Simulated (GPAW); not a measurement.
The system is Ge.

```
Ge
1.0
     0.00000    2.82891    2.82891
     2.82891    0.00000    2.82891
     2.82891    2.82891    0.00000
Ge
2
Direct
  0.75000 0.75000 0.75000
  0.50000 0.50000 0.50000
```

| Quantity | Value |
| --- | --- |
| Program | GPAW 26.7.0 |
| Task | relaxation of cell and atoms |
| Functional | BLYP |
| Dispersion | D4 |
| Potentials or basis | PAW data sets generated in the run's folder for this functional |
| Cutoff | 600 eV |
| Basis | pw |
| k mesh | 8 × 8 × 8 |
| Occupations | fermi-dirac, width 0.05 eV |
| Spin | no spin polarisation |

At the start: pressure 3.0 GPa; volume 22.64 Å³/atom.

Where does the relaxation end?

Over 3 steps the energy falls by 9.4 meV/atom and the volume is 23.63 Å³/atom (+4.4 %); space group Fd-3m (No. 227, to 0.05 Å).

Step by step:
```tsv
step	energy change (eV)	largest force (eV/Å)	pressure (GPa)	volume (Å³)
1	0.0000	0.0000	2.99	45.28
2	-0.0069	0.0000	2.33	45.69
3	-0.0187	0.0000	0.15	47.25
```

Final structure:
```
CELL_PARAMETERS angstrom
0.00000 2.86942 2.86942
2.86942 0.00000 2.86942
2.86942 2.86942 0.00000
ATOMIC_POSITIONS crystal
Ge 0.75000 0.75000 0.75000
Ge 0.50000 0.50000 0.50000
```

The cell as given is a measured one (22.64 Å³/atom); BLYP+D4 puts the equilibrium volume +4.4 % from it, thermal expansion not counted.

Caveat: the real-space grid changes only in steps as the cell moves; pairwise dispersion overbinds metals, which lowers pressure and volume.

Cost: the BLYP+D4 cell relaxation behind this (2 atoms in its input) took 29 s (wall time) on one thread of Arm Neoverse V1. The host was shared with other jobs.
